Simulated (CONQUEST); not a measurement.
Input of a CONQUEST 1.3 run:

File Conquest_input:

```
IO.Title SiO2
IO.Coordinates coords.dat
IO.FractionalAtomicCoords T
IO.Iprint 2
IO.Iprint_init 1
General.NumberOfSpecies 2
General.PseudopotentialType hamann
AtomMove.TypeOfRun static
AtomMove.FullStress T
Grid.GridCutoff 150
DM.SolutionMethod ordern
DM.L_range 20
DM.LVariations 60
minE.LTolerance 1e-6
minE.SCTolerance 1e-5
SC.MaxIters 30
IO.AtomChargeOutput T
%block ChemicalSpeciesLabel
1 28.090 Si
2 16.000 O
%endblock
```

The input coords.dat:

```
    9.4146155529     0.0000000000     0.0000000000
    0.0000000000     9.4146155529     0.0000000000
    0.0000000000     0.0000000000    13.1581630058
12
  0.2004720000   0.8004190000   0.2527610000 1 T T T
  0.7055740000   0.6939490000   0.4987940000 1 T T T
  0.8013960000   0.2116870000   0.7520340000 1 T T T
  0.2912250000   0.2988170000   0.0017400000 1 T T T
  0.2357390000   0.0989780000   0.1741370000 2 T T T
  0.6128330000   0.2689880000   0.9368020000 2 T T T
  0.7596380000   0.9046190000   0.6836820000 2 T T T
  0.3952230000   0.7354510000   0.4275440000 2 T T T
  0.2614360000   0.6039350000   0.0752320000 2 T T T
  0.8998430000   0.7634750000   0.3219930000 2 T T T
  0.7331660000   0.3935460000   0.5815740000 2 T T T
  0.1134980000   0.2435870000   0.8220000000 2 T T T
```

Potentials or basis: PseudoDojo NC PBE, SZ, linear scaling with L range 20 bohr, grid cutoff 150 Ha.

The run is started by

```bash
$ OMP_NUM_THREADS=1 Conquest
```

Problem. Predict the Mulliken charges.

Solution. Si +1.77, +1.71, +1.75; O -0.89, -0.85, -0.84, -0.87, -0.88, -0.90 e.

Problem. Predict the pressure.

Solution. 28.6 GPa.

Forces in eV/Å, atoms in the order of the input:
```
Si   0.520  0.177 -1.045
Si  -1.218  1.759  1.736
Si   1.123 -2.991  3.226
Si   3.804  1.207  0.552
O   -0.340  0.772  1.732
O   -0.393  0.294  1.612
O   -0.079 -2.659 -0.660
O    0.640 -0.474  2.049
O    0.014  0.548 -1.159
O   -1.960 -0.166 -0.519
O   -0.735  1.987 -4.171
O   -1.289 -0.487 -3.314
```

Caveat: the atomic basis is small; the density matrix is cut off at a finite range, which raises the energy and shifts forces and pressure; the cell was measured hot, at 340 K; the basis of atomic orbitals isn't converged, which shifts pressures, moduli and gaps.

The PBE single point behind this needed 6.6 min of wall time on one thread of Intel Xeon 6975P-C (Granite Rapids). The host was shared, so the time is rough.
